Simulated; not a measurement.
Epitaxial strain in Ti: moduli and critical thickness

All numbers below come from an electronic-structure code, DFT PBEsol, scalar-relativistic, plane waves, PAW. Settings: 420 eV cutoff, 18×18×14 k-mesh, Gaussian smearing of 0.10 eV, no spin polarisation.

Reference structure (relaxed):

```yaml
crystal:
  lattice:
    - [2.02792, 2.02792, 0.00000]
    - [-2.02792, 2.02792, 0.00000]
    - [0.00000, 0.00000, 4.05584]
  atoms:
    - { symbol: Ti, position: [0.00000, 0.00000, 0.00000] }
    - { symbol: Ti, position: [0.50000, 0.50000, 0.50000] }
```

The a-b plane is strained alike in both directions, as on a substrate, while c and the atoms relax within the symmetry that the strain leaves. Stress is positive in compression; energies are free energies at the smearing used, per atom. In a metal the modulus and the response of c depend on the k mesh and the smearing, and in simple metals such as Al they can be off by tens of per cent.

```csv
strain (%),c (Å),σ in plane (GPa),ΔE (meV/atom)
-6.0,4.4592,4.40,29.81
-4.0,4.3205,3.02,14.10
-2.0,4.1814,1.69,3.85
+0.0,4.0558,0.01,0.00
+2.0,3.9377,-1.71,3.61
+4.0,3.8150,-2.98,13.65
+6.0,3.6791,-3.46,26.94
```

Question: Get the biaxial modulus twice, from the stresses and from the energies of the innermost pair.

Answer: From stress: M = −Δσ/Δε = (1.69 − (-1.71)) / 0.040 = 85 GPa. Two in-plane directions each store σε/2, so the energy density is Mε²: M = (mean ΔE)/(V ε²) = 3.73 meV / (16.680 Å³ × 0.020²) × 0.16022 GPa Å³/meV = 90 GPa. The two differ by 6 %: energies of a few meV carry noise.

Question: How well does Mε², with M from the stresses, predict the outermost points?

Answer: 31.8 meV predicted against 29.8 computed at -6.0 %; 31.8 meV predicted against 26.9 computed at +6.0 %. The departures hold terms beyond second order and the noise of the energies.

Question: How does c respond, and up to what thickness can a film with 1 % or 2 % misfit stay coherent on a thick substrate?

Answer: c answers with ε_c = −1.50 ε. In an isotropic solid that ratio is 2ν/(1 − ν), so ν = r/(2 + r) = 0.43. A film of thickness h stores Mε²h per area, 8.5 mJ/m² per nm at 1 %. The Matthews–Blakeslee balance for pure edge misfit dislocations, h = b/(8πf(1 + ν)) × (ln(h/b) + 1), with b taken as the in-plane vector a = 2.87 Å, solved by iteration, gives 2.5 nm at f = 1 % and 0.8 nm at 2 %. This is an isotropic estimate in which the moduli cancel; the real Burgers vector, glide system, anisotropy and slow kinetics can shift it by a factor of a few, mostly upward.

This fcc form isn't the element's structure at ambient conditions.

Wall time of the runs with 2 atoms in the input, where recorded: PBEsol single point, 4.1 s; PBEsol cell relaxation (6 runs), 15 to 29 s each. They ran on one thread of AMD EPYC 9R45 (Zen 5). Launch command: `dft run input.yaml --threads 1 --pin off --max-ram 2560MiB --backend cpu --events-out ev --progress --plain --runs-dir out`. This isn't a like-for-like benchmark. The hosts were shared, so the times are rough. The program was a development build.
